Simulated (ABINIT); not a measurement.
SiC (Moissanite 3C):

```xyz
2
Lattice="0.0000 2.1790 2.1790 2.1790 0.0000 2.1790 2.1790 2.1790 0.0000" Properties=species:S:1:pos:R:3 pbc="T T T"
Si    0.0000    0.0000    0.0000
C     3.2685    3.2685    3.2685
```

Base run:

| Property | Result |
| --- | --- |
| Program | ABINIT 10.8.3 (patched build) |
| Functional | rPW86PBE |
| Potentials or basis | JTH PAW PBE v2.0 |
| Cutoff | 544 eV |
| k mesh | 10 × 10 × 10 |
| Occupations | fermi-dirac, width 0.05 eV |
| Spin | no spin polarisation |

Its results: band gap on the k mesh 1.66 eV, indirect (least direct gap 4.83 eV); pressure 7.3 GPa.

Problem. After a change of settings the same cell gave: band gap on the k mesh 1.36 eV, indirect (least direct gap 4.57 eV); pressure 2.8 GPa. Which change was it?
A. functional from rPW86PBE to PBEsol; k mesh from 10 × 10 × 10 to 4 × 4 × 4
B. functional from rPW86PBE to LDA-Teter; potentials or basis from JTH PAW PBE v2.0 to JTH PAW LDA v2.0
C. functional from rPW86PBE to PBEsol; k mesh from 10 × 10 × 10 to 8 × 8 × 8
D. functional from rPW86PBE to PBE

Solution. D.

Caveats: the PAW data sets were made with another functional, which shifts forces and pressure a little (some runs).

Run times: 15 timed runs behind this (inputs of 2 atoms) needed 4.7 to 57 s of wall time each (median 33 s), on one thread of Arm Neoverse V1 or Arm Neoverse V2. For example: PBE single point, 4.7 s; LDA-Teter band structure, 28 s; rPW86PBE band structure, 35 s; PBEsol band structure, 57 s. Each time covers all that its run computed. The hosts were shared with other jobs, which can slow a run.
